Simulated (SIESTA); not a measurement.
DyN:

```
Dy N
1.0
     0.00000    2.45250    2.45250
     2.45250    0.00000    2.45250
     2.45250    2.45250    0.00000
Dy N
1 1
Direct
  0.00000 0.00000 0.00000
  0.50000 0.50000 0.50000
```

| Quantity | Value |
| --- | --- |
| Program | SIESTA 5.4.2 |
| Task | single point |
| Functional | PBEsol |
| Potentials or basis | PseudoDojo 0.4 standard with PseudoDojo 3+ lanthanides (4f in the core) (PBE and PBEsol files) |
| Basis | DZP (energy shift 0.003 Ry; two zetas on semicore shells) |
| Grid cutoff | 800 Ry |
| Energy shift | 0.003 Ry |
| k mesh | 9 × 9 × 9 |
| Occupations | fermi-dirac, width 0.05 eV |
| Spin | collinear spin, ferromagnetic start |
| Starting moments | [5.0, 0.0] μB |

On this cell: pressure -4.4 GPa; largest force zero by symmetry; net moment 0.00 μB per cell; band gap on the k mesh none (metal or under the smearing width).

The same run follows on a disturbed copy (atoms moved at random, drawn with an rms of 0.05 Å):

```
Dy N
1.0
     0.00000    2.45250    2.45250
     2.45250    0.00000    2.45250
     2.45250    2.45250    0.00000
Dy N
1 1
Direct
  0.00670 0.98792 0.01786
  0.49428 0.49823 0.49519
```

What changes?

The energy (extrapolated to zero smearing) moves by +1.8 meV/atom; pressure -4.1 GPa; largest force 0.129 eV/Å; net moment 0.00 μB per cell; band gap on the k mesh 0.06 eV, indirect (least direct gap 0.41 eV).

Forces in eV/Å, atoms in the order of the input:
```
Dy  -0.024 -0.122 -0.008
N    0.028  0.126  0.005
```

Stress tensor (GPa, compression positive):
```
-4.52 -0.05 -0.01
-0.05 -3.13 -0.02
-0.01 -0.02 -4.76
```

Caveats: the magnetic or orbital state may not be the lowest; the potentials were made for another functional, which shifts forces and pressure; short orbitals over semicore shells can move pressures by several GPa; spin-orbit coupling is left out, which moves the levels of the heavy elements; the 4f electrons are frozen in the core as for a trivalent ion, so they carry no moment and show no levels; the basis of atomic orbitals isn't converged, which shifts pressures, moduli and gaps; an odd mesh through Γ misses points on the zone boundary, where band edges often lie (some runs).

Cost: two timed runs behind this (PBEsol single point; inputs of 2 atoms) took 2.2 min of wall time each, on one thread of Arm Neoverse V2. Launch command: `siesta DyN.fdf > DyN.out 2>&1`. The hosts were shared with other jobs.
